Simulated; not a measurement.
Ac:

```xyz
1
Lattice="0.0000 2.6555 2.6555 2.6555 0.0000 2.6555 2.6555 2.6555 0.0000" Properties=species:S:1:pos:R:3 pbc="T T T"
Ac    0.0000    0.0000    0.0000
```

* Program: an electronic-structure code
* Task: relaxation of cell and atoms
* Functional: PBE
* Dispersion: D4
* Potentials or basis: all-electron LAPW, scalar-relativistic
* Basis error allowed: 0.001 eV/atom
* k mesh: 9 × 9 × 9
* Occupations: fermi-dirac, width 0.1 eV
* Spin: no spin polarisation
* Hubbard terms: Ac f U = 5 eV

At the start: volume 37.45 Å³/atom.

How do energy, volume and symmetry change on relaxing?

Over 4 steps the energy falls by 46.0 meV/atom and the volume is 41.49 Å³/atom (+10.8 %); space group Fm-3m (No. 225, to 0.05 Å).

The path:
```tsv
step	energy change (eV)	largest force (eV/Å)	volume (Å³)
1	0.0000	0.0000	37.45
2	-0.0455	0.0000	41.10
3	-0.0460	0.0000	41.49
4	-0.0460	0.0000	41.49
```

Final structure:
```yaml
crystal:
  lattice:
    - [0.00000, 2.74773, 2.74773]
    - [2.74773, 0.00000, 2.74773]
    - [2.74773, 2.74773, 0.00000]
  atoms:
    - { symbol: Ac, position: [0.00000, 0.00000, 0.00000] }
```

Caveat: U is the effective U less J, on atomic orbitals that reach past the spheres; the volume moved by +11 % from the deposited cell, more than functionals usually miss; U without spin polarisation on a metal has little footing; pairwise dispersion overbinds metals, which lowers pressure and volume; the U is typed as a test and isn't derived for this compound.

The PBE+D4+U cell relaxation behind this took 7.7 s (wall time) on 2 threads of Arm Neoverse V1, with a peak memory of 0.26 GiB. Command: `dft run input.yaml --threads 2 --pin off --max-ram 5120MiB --backend cpu --events-out ev --progress --plain --runs-dir out`. The host was shared, and the program was a development build.
